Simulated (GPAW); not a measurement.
Here is a GPAW 26.7.0 calculation.

run.py

```python
from ase.dft.bandgap import bandgap
from ase.io import read, write
from gpaw import GPAW, PW

atoms = read('NbIr.xyz')

calc = GPAW(mode=PW(600),
            xc={'name': 'optB88-vdW', 'backend': 'libvdwxc'},
            kpts={'size': (9, 9, 7), 'gamma': True},
            occupations={'name': 'fermi-dirac', 'width': 0.05},
            nbands=27,
            convergence={'density': 1e-05, 'energy': 1e-05},
            maxiter=150,
            legacy_gpaw=True,
            txt='gpaw.txt')
atoms.calc = calc
energy = atoms.get_potential_energy()
forces = atoms.get_forces()
calc.write('gs.gpw')
write('result.traj', atoms)
print(f'Energy: {energy:.6f} eV')
print('Forces (eV/A):')
print(forces.round(4))
print('Fermi level:', round(calc.get_fermi_level(), 4), 'eV')
print(f'Gap: {bandgap(calc)[0]:.4f} eV, direct: {bandgap(calc, direct=True)[0]:.4f} eV')
```

File NbIr.xyz:

```xyz
2
Lattice="2.8503474350 0.0000000000 0.0000000000 0.0000000000 2.8503474350 0.0000000000 0.0000000000 0.0000000000 3.8610000000" Properties=species:S:1:pos:R:3 pbc="T T T"
Ir     0.0000000000      0.0000000000      0.0000000000
Nb     1.4251737175      1.4251737175      1.9305000000
```

Potentials or basis: GPAW PAW data sets (gpaw-data 1.2.1), pw.

Launch:

```bash
$ OMP_NUM_THREADS=1 python run.py
```

Estimate the band gap on the k mesh.

none (metal or under the smearing width).

Caveat: the PAW data sets were made with another functional, which shifts forces and pressure a little. The run has no spin-orbit coupling, so splittings on Ir are missing.

Time and hardware: a run of the optB88-vdW single point behind this (2 atoms in its input) needed 40 s of wall time on one thread of Arm Neoverse V1. The host was shared with other jobs.
